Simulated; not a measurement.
A plane-wave DFT run (scalar-relativistic PAW potentials unless the input names others): input and command.

```yaml
crystal:
  lattice:
    - [5.375106, 0.672811, 0.174295]
    - [0.759978, 5.234285, 0.230437]
    - [0.218034, 0.219398, 5.858668]
  atoms:
    - { symbol: Mg, position: [0.2126846189, 0.2636330631, 0.0615193435] }
    - { symbol: Mg, position: [0.4603940315, 0.7267529944, 0.7825709639] }
    - { symbol: Mg, position: [0.5914599277, 0.5904535143, 0.2658192652] }
    - { symbol: Mg, position: [0.0538784994, 0.4792475939, 0.5125564166] }
    - { symbol: Mg, position: [0.6604429158, 0.0666355963, 0.3050959432] }
    - { symbol: O, position: [0.222301306, 0.5061801968, 0.7918889136] }
    - { symbol: O, position: [0.8986892824, 0.2867105177, 0.2605677459] }
    - { symbol: O, position: [0.3635489145, 0.3741740017, 0.3155671955] }
    - { symbol: O, position: [0.488710191, 0.9069885364, 0.0550608297] }
    - { symbol: O, position: [0.701790096, 0.749396058, 0.5187908964] }
basis:
  ecutwfc: 420
kpoints:
  mp_grid: { grid: [4, 5, 4] }
hamiltonian:
  xc: pbe
scf:
  occupations: { method: fixed }
  max_iter: 75
output:
  forces: true
  eigenvalues: true
  stress: true
```

```bash
dft run input.yaml --threads 2 --pin off --max-ram 5120MiB --backend cpu --events-out ev --progress --plain --runs-dir out
```

Abridged log:
```
Basis set: ecut = 420 eV, 3131 PW (Γ), exchange–correlation on 80×72×80 points (8 copies of the dense FFT grid, shifted against one another)
Bands: 50, of which v1, the nominal top of the filled ones, is band 40 counted from 1 (39 counted from 0)
Symmetry: 1 space group operations
k-points: 42 of 80 (time reversal used)
SCF iter   1: F=—  HF=-12467.023073 eV  |F-HF|=—  |Δ(HF+E_count)|=         —  Δρ=1.83e-3  dr2=6.97e-3  ethr=1.77e-3  ⟨swp⟩=5.0  Hψ=7242  notcnv=0  defer=333
SCF iter   2: F=—  HF=-12467.023053 eV  |F-HF|=—  |Δ(HF+E_count)|=   2.08e-5  Δρ=1.04e-3  dr2=2.24e-3  ethr=8.71e-6  ⟨swp⟩=2.1  Hψ=3394  notcnv=0  defer=336
SCF iter   3: F=—  HF=-12467.023511 eV  |F-HF|=—  |Δ(HF+E_count)|=   4.58e-4  Δρ=5.28e-4  dr2=8.96e-4  ethr=2.80e-6  ⟨swp⟩=2.0  Hψ=2814  notcnv=0  defer=294
automatic band count: iteration 3 solves 49 bands in place of 50: the levels show a gap, and the empty bands left out lie too high to hold charge; the band table lists the bands solved (type scf.n_extra_bands for more)
SCF iter   4: F=—  HF=-12467.023938 eV  |F-HF|=—  |Δ(HF+E_count)|=   4.27e-4  Δρ=1.81e-4  dr2=7.74e-5  ethr=1.12e-6  ⟨swp⟩=2.0  Hψ=2626  notcnv=0  defer=294
SCF iter   5: F=—  HF=-12467.024010 eV  |F-HF|=—  |Δ(HF+E_count)|=   7.19e-5  Δρ=1.91e-4  dr2=4.78e-5  ethr=9.67e-8  ⟨swp⟩=2.0  Hψ=2741  notcnv=0  defer=263
SCF iter   6: F=—  HF=-12467.024013 eV  |F-HF|=—  |Δ(HF+E_count)|=   2.71e-6  Δρ=4.00e-5  dr2=3.13e-6  ethr=5.98e-8  ⟨swp⟩=2.0  Hψ=2738  notcnv=0  defer=293
SCF iter   7: F=—  HF=-12467.024017 eV  |F-HF|=—  |Δ(HF+E_count)|=   4.34e-6  Δρ=1.88e-5  dr2=6.16e-7  ethr=3.91e-9  ⟨swp⟩=2.0  Hψ=2589  notcnv=0  defer=294
SCF iter   8: F=—  HF=-12467.024018 eV  |F-HF|=—  |Δ(HF+E_count)|=   7.64e-7  Δρ=1.04e-5  dr2=1.67e-7  ethr=7.70e-10  ⟨swp⟩=2.0  Hψ=2689  notcnv=0  defer=294
SCF iter   9: F=-12467.024018 eV  HF=-12467.024018 eV  |F-HF|=4.10e-8  |Δ(HF+E_count)|=   1.95e-7  Δρ=2.40e-6  dr2=1.48e-8  ethr=1.25e-10  ⟨swp⟩=12.0  Hψ=9696  notcnv=0
SCF 1 converged in 9 iterations: F = -12467.024018 eV  dr2 = 1.48e-8
SCF converged after 9 iterations
Free energy (F): -12467.024018 eV
Harris-Foulkes:  -12467.024018 eV  (|F-HF|=4.10e-8)
Internal energy: -12467.024018 eV  (E = F + TS)
E sigma→0 (E₀):  -12467.024018 eV
Fermi energy:    2.750409 eV
--- Forces (eV/Å), atoms counted from 1 ---
  atom   1  Mg    -0.00188911     0.00481258     0.01477417
  atom   2  Mg    -0.00020830    -0.00020773     0.00127972
  atom   3  Mg    -0.00828321    -0.00922390    -0.00733444
  atom   4  Mg     0.00974932     0.00020613    -0.00515102
  atom   5  Mg    -0.00179899     0.00516759    -0.00828212
  atom   6  O     -0.00275932    -0.00472664    -0.00054882
  atom   7  O      0.01234801    -0.01742048    -0.00084591
  atom   8  O     -0.00546521     0.01932896     0.00734149
  atom   9  O      0.00698115     0.00470908    -0.00782273
  atom  10  O     -0.00859920    -0.00263181     0.00656475
--- Stress (GPa, compression-positive) ---
        0.007157       0.067756      -0.018643
        0.067758       0.010255      -0.072187
       -0.018638      -0.072175       0.027255
  P = ⅓ Tr σ = 0.0149 GPa (0.149 kbar)
```

One setting here is unusual or wrong in general: fixed occupations typed without regard to the gap (scf.occupations: {"method": "gaussian", "width": 0.02} → {"method": "fixed"}). For this cell it did little harm to the result: the run converged in 9 SCF iterations (reference: 9) with an energy at zero smearing within 0.01 meV/atom of the reference's, pressure 0.01 GPa, largest force 0.021 eV/Å, gap on the mesh 2.01 eV. A reference run from the same start on usual settings converged with pressure 0.01 GPa, largest force 0.021 eV/Å, gap on the mesh 2.01 eV.

It took 31 s on 2 threads of Intel(R) Xeon(R) Processor @ 2.50GHz (Skylake/Cascade Lake), on a shared host, peak memory 0.52 GiB.